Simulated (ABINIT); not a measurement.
Runs of ABINIT 10.8.3 (patched build) on InP. It takes space group P6_3mc (No. 186, hexagonal). Conventional cell: a = 4.168 Å, b = 4.168 Å, c = 6.840 Å, α = 90.00°, β = 90.00°, γ = 120.00°. In (site symmetry 3m) has 4 P at 2.55 to 2.56 Å as nearest neighbours. P (site symmetry 3m) has 4 In at 2.55 to 2.56 Å as nearest neighbours. Measurements of this composition are mostly on another form, of space group No. 216.

```tsv
level	gap on the mesh (eV)	pressure (GPa)	largest force (eV/Å)
PBEsol	0.54	(a)	-
RPBE	(c)	3.2	-
PBE	0.64	1.4	-
LDA	0.41	-2.8	-
revPBE	0.74	2.7	-
PW91	0.59	1.3	-
AM05	0.63	-0.9	0.01
SCAN	0.96	-0.6	0.02
BLYP	0.52	4.8	0.01
r2SCAN	1.08	-0.2	-
WC	0.51	(b)	-
```

Alike in all rows: task single point; potentials or basis JTH PAW PBE v2.0; no spin polarisation; cell as given; k mesh 7 × 7 × 4; cutoff (eV) 707; smearing fermi-dirac 0.05 eV.

Q: Fill in the values left out.

A: (a) -1.2; (b) -1.1; (c) 0.77.

Caveats: spin-orbit coupling is left out, which moves the levels of the heavy elements; the PAW data sets were made with another functional, which shifts forces and pressure a little (some runs).

A k mesh can miss the band edges, and the runs leave out spin-orbit coupling on In.

Run times: 11 timed runs behind this (inputs of 4 atoms) took 91 s to 4.3 min of wall time each (median 95 s), on one thread of Arm Neoverse V1. Of these: LDA single point, 91 s; WC single point, 95 s; AM05 single point, 1.7 min; r2SCAN single point, 4.3 min. The times give a sense of scale, and aren't a controlled comparison. The hosts were shared with other jobs, which can slow a run.
